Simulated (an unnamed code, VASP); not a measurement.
# KTaO3 (Pm-3m) in two plane-wave programs, part 2 of 2

Wanted: the spread between two codes on one cell, functional and k mesh. The cell is taken from a series of runs on this material, whose earlier steps may have relaxed, scaled, displaced or heated it; both programs get it as it stands.

VASP 6.6.1 and the unnamed code.

So far. Step 2 (unnamed code: single point, HSE06): The run ends at a pressure of 0.14 GPa.

## Step 3: VASP: single point, HSE06

Level of this step: HSE06; plane waves and PAW (K_sv, Ta_pv, O) (VASP).

The same cell, functional, mesh and smearing now go to VASP, with its own data sets.

Lines of VASP's logs that name or quote its potential files are left out.

The run reads the wave functions of an earlier VASP run, which isn't shown here.

Input file INCAR:

```
SYSTEM = KTaO3
PREC = Accurate
ENCUT = 520
EDIFF = 1E-06
NELM = 100
ISMEAR = -1
SIGMA = 0.01
LREAL = .FALSE.
ALGO = Normal
LHFCALC = .TRUE.
AEXX = 0.25
GGA = PE
HFSCREEN = 0.208
LASPH = .TRUE.
NBANDS = 25
PRECFOCK = Fast
LORBIT = 11
LWAVE = .FALSE.
LCHARG = .FALSE.
KPAR = 8
ISIF = 2
```

Input file POSCAR:

```
KTaO3
1.0
    3.9844211947      0.0000000000      0.0000000000
    0.0000000000      3.9844211947      0.0000000000
    0.0000000000      0.0000000000      3.9844211947
K Ta O
1 1 3
Direct
    0.5000000000      0.5000000000      0.5000000000
    0.0000000000      0.0000000000      0.0000000000
    0.0000000000      0.5000000000      0.0000000000
    0.0000000000      0.0000000000      0.5000000000
    0.5000000000      0.0000000000      0.0000000000
```

Input file KPOINTS:

```
Automatic mesh
0
Gamma
5 5 5
0 0 0
```

The projector-augmented-wave data sets are K_sv, Ta_pv and O (PBE family, release 64).

The run is started by

```console
mpirun -np 8 vasp_std
```

Numbers of over 12 decimals in the logs are rounded to 6 here.

Output:

```text
[banner, memory and clock lines left out]
running    8 mpi-ranks, on    1 nodes
 distrk:  each k-point on    1 cores,    8 groups
 distr:  one band on    1 cores,    1 groups

 POSCAR found type information on POSCAR K TaO
 POSCAR found :  3 types and       5 ions
|                                                                             |
|           W    W    AA    RRRRR   N    N  II  N    N   GGGG   !!!           |
|           W    W   A  A   R    R  NN   N  II  NN   N  G    G  !!!           |
|           W    W  A    A  R    R  N N  N  II  N N  N  G       !!!           |
|           W WW W  AAAAAA  RRRRR   N  N N  II  N  N N  G  GGG   !            |
|           WW  WW  A    A  R   R   N   NN  II  N   NN  G    G                |
|           W    W  A    A  R    R  N    N  II  N    N   GGGG   !!!           |
|                                                                             |
|     For optimal performance we recommend to set                             |
|       NCORE = 2 up to number-of-cores-per-socket                            |
|     NCORE specifies how many cores store one orbital (NPAR=cpu/NCORE).      |
|     This setting can greatly improve the performance of VASP for DFT.       |
|     The default, NCORE=1 might be grossly inefficient on modern             |
|     multi-core architectures or massively parallel machines. Do your        |
|     Unfortunately you need to use the default for GW and RPA                |
|     calculations (for HF NCORE is supported but not extensively tested      |
|     yet).                                                                   |
|                                                                             |

 LDA part: xc-table for (Slater+PW92), standard interpolation
 found WAVECAR, reading the header
 POSCAR, INCAR and KPOINTS ok, starting setup
 FFT: planning ... GRIDC
 FFT: planning ... GRID_SOFT
 FFT: planning ... GRID
 reading WAVECAR
 the WAVECAR file was read successfully
 initial charge from wavefunction
 entering main loop
       N       E                     dE             d eps       ncg     rms          rms(c)
DAV:   1    -0.494150700197E+02   -0.49415E+02   -0.94014E-01   525   0.842E+00    0.290E+00
DAV:   2    -0.493832531662E+02    0.31817E-01   -0.11118E-01   606   0.296E+00    0.145E+00
DAV:   3    -0.493796693460E+02    0.35838E-02   -0.21689E-02   670   0.110E+00    0.741E-01
DAV:   4    -0.493785256596E+02    0.11437E-02   -0.33420E-03   646   0.414E-01    0.412E-01
DAV:   5    -0.493783073991E+02    0.21826E-03   -0.13358E-03   661   0.223E-01    0.237E-01
DAV:   6    -0.493782863073E+02    0.21092E-04   -0.88829E-05   719   0.719E-02    0.135E-01
DAV:   7    -0.493782740535E+02    0.12254E-04   -0.19227E-05   743   0.358E-02    0.777E-02
DAV:   8    -0.493782729618E+02    0.10917E-05   -0.33185E-06   573   0.167E-02    0.461E-02
DAV:   9    -0.493782731606E+02   -0.19875E-06   -0.11912E-06   451   0.113E-02
   1 F= -.49378273E+02 E0= -.49378273E+02  d E =-.211503E-14
```

Parts of OUTCAR (step 3):

```text
ion  position               nearest neighbor table
   1  0.500  0.500  0.500-   3 2.82   4 2.82   5 2.82   3 2.82   5 2.82   4 2.82   5 2.82   5 2.82
                             3 2.82   4 2.82   3 2.82   4 2.82   2 3.45   2 3.45   2 3.45   2 3.45
   2  0.000  0.000  0.000-   3 1.99   4 1.99   5 1.99   4 1.99   3 1.99   5 1.99   1 3.45   1 3.45
                             1 3.45   1 3.45   1 3.45   1 3.45   1 3.45   1 3.45
   3  0.000  0.500  0.000-   2 1.99   2 1.99   1 2.82   1 2.82   1 2.82   1 2.82
   4  0.000  0.000  0.500-   2 1.99   2 1.99   1 2.82   1 2.82   1 2.82   1 2.82
   5  0.500  0.000  0.000-   2 1.99   2 1.99   1 2.82   1 2.82   1 2.82   1 2.82

  LATTYP: Found a simple cubic cell.
 ALAT       =     3.9844211947

 Subroutine GETGRP returns: Found 48 space group operations
 (whereof 48 operations were pure point group operations)

The static configuration has the point symmetry O_h .

 Found     10 irreducible k-points:

   k-points           NKPTS =     10   k-points in BZ     NKDIM =    125   number of bands    NBANDS=     25

   dimension x,y,z NGX =    30 NGY =   30 NGZ =   30
   dimension x,y,z NGXF=    60 NGYF=   60 NGZF=   60

   ENCUT  =  520.0 eV  38.22 Ry    6.18 a.u.   7.41  7.41  7.41*2*pi/ulx,y,z

   NELECT =      38.0000    total number of electrons

 k-points in reciprocal lattice and weights: Automatic mesh
   0.00000000  0.00000000  0.00000000       0.008
   0.20000000  0.00000000  0.00000000       0.048
   0.40000000  0.00000000  0.00000000       0.048
   0.20000000  0.20000000  0.00000000       0.096
   0.40000000  0.20000000  0.00000000       0.192
   0.40000000  0.40000000  0.00000000       0.096
   0.20000000  0.20000000  0.20000000       0.064
   0.40000000  0.20000000  0.20000000       0.192
   0.40000000  0.40000000  0.20000000       0.192
   0.40000000  0.40000000  0.40000000       0.064

  exchange ACFDT corr.  =         0.00000000  see jH, gK, PRB 81, 115126

 average (electrostatic) potential at core
       1 -27.8577       2 -36.4583       3 -65.6125       4 -65.6125       5 -65.6125

 E-fermi :   0.9028

 k-point     1 :       0.0000    0.0000    0.0000
  band No.  band energies     occupation
    ...
     15      -0.4211      2.00000
     16      -0.4211      2.00000
     17       0.0678      2.00000
     18       0.0678      2.00000
     19       0.0678      2.00000
     20       4.2184      0.00000
     21       4.2184      0.00000
     22       4.2184      0.00000
     23       8.9829      0.00000
     24       8.9829      0.00000
    ...

 k-point     2 :       0.2000    0.0000    0.0000
  band No.  band energies     occupation
    ...
     15      -0.9540      2.00000
     16      -0.8333      2.00000
     17      -0.5913      2.00000
     18      -0.0772      2.00000
     19      -0.0772      2.00000
     20       4.2739      0.00000
     21       5.3328      0.00000
     22       5.3328      0.00000
     23       8.9970      0.00000
     24       9.5981      0.00000
    ...

 k-point     3 :       0.4000    0.0000    0.0000
  band No.  band energies     occupation
    ...
     15      -1.6886      2.00000
     16      -1.4931      2.00000
     17      -0.8494      2.00000
     18      -0.1683      2.00000
     19      -0.1683      2.00000
     20       4.3673      0.00000
     21       7.0000      0.00000
     22       7.0000      0.00000
     23       9.0147      0.00000
     24      10.6883      0.00000
    ...

  Total        0.2455861      0.2455861      0.2455861      0.0000000      0.0000000      0.0000000
  in kB        6.2204050      6.2204050      6.2204050      0.0000000      0.0000000      0.0000000
  external PRESSURE =       6.2204050 kB  Pullay stress =       0.0000000 kB

  energy-cutoff  :      520.00
  volume of cell :       63.26
      direct lattice vectors                 reciprocal lattice vectors
     3.984421195  0.000000000  0.000000000     0.250977482  0.000000000  0.000000000
     0.000000000  3.984421195  0.000000000     0.000000000  0.250977482  0.000000000
     0.000000000  0.000000000  3.984421195     0.000000000  0.000000000  0.250977482

 POSITION                                       TOTAL-FORCE (eV/Angst)
 -----------------------------------------------------------------------------------
      1.99221      1.99221      1.99221         0.000000      0.000000      0.000000
      0.00000      0.00000      0.00000         0.000000      0.000000      0.000000
      0.00000      1.99221      0.00000         0.000000      0.000000      0.000000
      0.00000      0.00000      1.99221         0.000000      0.000000      0.000000
      1.99221      0.00000      0.00000         0.000000      0.000000      0.000000
 -----------------------------------------------------------------------------------
    total drift:                                0.000003      0.000001     -0.000000

  FREE ENERGIE OF THE ION-ELECTRON SYSTEM (eV)
  ---------------------------------------------------
  free  energy   TOTEN  =       -49.3782731606 eV

  energy  without entropy=      -49.3782731606  energy(sigma->0) =      -49.37827316

 total charge
# of ion       s       p       d       tot
------------------------------------------
    1        1.962   5.651   0.039   7.653
    2        0.352   6.376   1.937   8.665
    3        1.567   3.557   0.000   5.124
    4        1.567   3.557   0.000   5.124
    5        1.567   3.557   0.000   5.124
--------------------------------------------------
tot          7.014  22.700   1.976  31.690

[... 3 further parts left out ...]
```

The run ends at a pressure of 0.62 GPa.

## Step 4: Comparison

Known differences besides the potentials themselves: exact exchange at q = 0 is treated differently, which shows on coarse meshes; VASP keeps PBE cores, the unnamed code makes them for the functional; the data sets hold 40 valence electrons in the unnamed code (on its PAW soft_1 files) and 38 in VASP; the cutoff is 420 eV in the unnamed code and 520 eV in VASP; VASP takes a coarser grid for exact exchange (PRECFOCK = Fast). Total energies have different zeros and are not compared.

Both answers:

```tsv
quantity	unnamed code	VASP	difference
pressure (GPa)	0.14	0.62	-0.48
gap on the k mesh (eV)	3.720	3.622	+0.098
```

A gap on the mesh is an upper bound, since the band edges may lie between its points; neither run holds spin-orbit coupling, which can move the band edges of a compound of Ta.

## Step 5: Results

| Item | Value |
| --- | --- |
| difference in gap on the k mesh (single point, HSE06) | 0.098 eV |

The difference in gap on the k mesh is 0.098 eV (single point, HSE06), beyond the 0.08 eV picked in this series as the mark of a large difference. The data sets hold unlike numbers of valence electrons (40 in the unnamed code and 38 in VASP), so part of the differences may come from the potentials. What causes the difference of the single point, HSE06 pair stays open here. How closely two codes agree says nothing of how well the functional describes the real material.

[Lines on the potential files, build, host, timing and source positions are cut from VASP's logs without a mark.]

[Logs are printed without paths, hosts, clocks, repeated set-up lines and the standing remarks that a program may print on its own settings, such as how far it seeks lower states.]

[Hosts, paths, dates, database ids (printed as entryN), source tags and the programs' standing remarks are cut or masked in the printed files.]

[VASP runs that did not converge can be left out without a line of their own.]
